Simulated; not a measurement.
Li₃Ga₂: what changed settings do

All trials start from this input:

```yaml
crystal:
  lattice:
    - [2.1834993638, 1.2606439455, 4.632]
    - [-2.1834993638, 1.2606439455, 4.632]
    - [0.0, -2.521287891, 4.632]
  atoms:
    - { symbol: Li, position: [0.405, 0.405, 0.405] }
    - { symbol: Li, position: [0.595, 0.595, 0.595] }
    - { symbol: Li, position: [0.0, 0.0, 0.0] }
    - { symbol: Ga, position: [0.8013, 0.8013, 0.8013] }
    - { symbol: Ga, position: [0.1987, 0.1987, 0.1987] }
basis:
  ecutwfc: 420
kpoints:
  mp_grid: { grid: [6, 6, 6] }
hamiltonian:
  xc: pbe
scf:
  occupations: { method: gaussian, width: 0.1 }
output:
  forces: true
  stress: true
  eigenvalues: true
```

Command:

```bash
dft run input.yaml --threads 1 --pin off --max-ram 1331MiB --backend cpu --events-out ev --progress --plain --runs-dir out
```

The run converges in 7 SCF iterations on 32 irreducible k-points: pressure -0.16 GPa, largest force 0.221 eV/Å, no gap.

Settings here are deliberately varied, not converged. Each trial's input is given as a difference from the reference's; energies are extrapolated to zero smearing where there is one, and pressure is positive in compression.

Trial 1:

```diff
 basis:
+  ecutrho_ratio: 5
 hamiltonian:
-  xc: pbe
+  xc: lda
 scf:
+  n_extra_bands: 3
 output:
-  stress: true
+  stress: false
```

The run converges in 7 SCF iterations on 32 irreducible k-points: largest force 0.109 eV/Å, no gap.

Trial 2:

```diff
 kpoints:
-  mp_grid: { grid: [6, 6, 6] }
+  mp_grid: { grid: [3, 3, 3], shift: [0.5, 0.5, 0.5] }
 scf:
+  n_extra_bands: 1
+magnetization:
+  spin_polarized: true
```

The run converges in 11 SCF iterations on 6 irreducible k-points: energy 42.8 meV per atom above the reference, pressure -0.28 GPa, largest force 0.625 eV/Å, no gap, cell moment 0.00 μB. It warns that no starting moments were given.

Trial 3:

```diff
 hamiltonian:
+  dispersion: d3bjatm
 scf:
+  n_extra_bands: 2
 output:
+  populations: true
```

The run converges in 7 SCF iterations on 32 irreducible k-points: pressure -2.74 GPa, largest force 0.221 eV/Å, no gap.

Trial 4:

```diff
 kpoints:
-  mp_grid: { grid: [6, 6, 6] }
+  mp_grid: { grid: [2, 4, 2] }
 scf:
+  mixing: { algorithm: broyden, beta: 0.45, ndim: 3 }
+  algorithm: direct_min
+  max_iter: 50
```

The run converges in 6 SCF iterations on 9 irreducible k-points: energy 89.1 meV per atom above the reference, pressure 0.09 GPa, largest force 0.674 eV/Å, no gap. It warns that the mesh lowers the symmetry.

Trial 5:

```diff
 basis:
-  ecutwfc: 420
+  ecutwfc: 160
 scf:
-  occupations: { method: gaussian, width: 0.1 }
+  occupations: { method: cold }
 output:
+  dos: { projected: true }
```

The run converges in 8 SCF iterations on 32 irreducible k-points: energy 11.82 eV per atom above the reference, pressure -4.05 GPa (unreliable at so low a cutoff), largest force 0.061 eV/Å (unreliable too), no gap. It warns that the cutoff lies under the recommended one, 420 eV for these potentials.

Trial 6:

```diff
 hamiltonian:
+  hubbard: { sites: [{ species: Li, l: g, u_eff: 5.0 }] }
 scf:
+  max_iter: 98
```

The program refuses the input:

```text
Error: YAML parse error: error: line 18 column 12: hamiltonian.hubbard: unknown variant `g`, expected one of `s`, `p`, `d`, `f`
```

Wall times with 5 atoms in the input, where recorded: PBE single point (4 runs), 2.6 to 6.9 s each; LDA single point, 5.2 s; PBE+D3(BJ)+ATM single point, 7.7 s. They ran on one thread (processor not recorded). This isn't a like-for-like benchmark. The program was a development build.
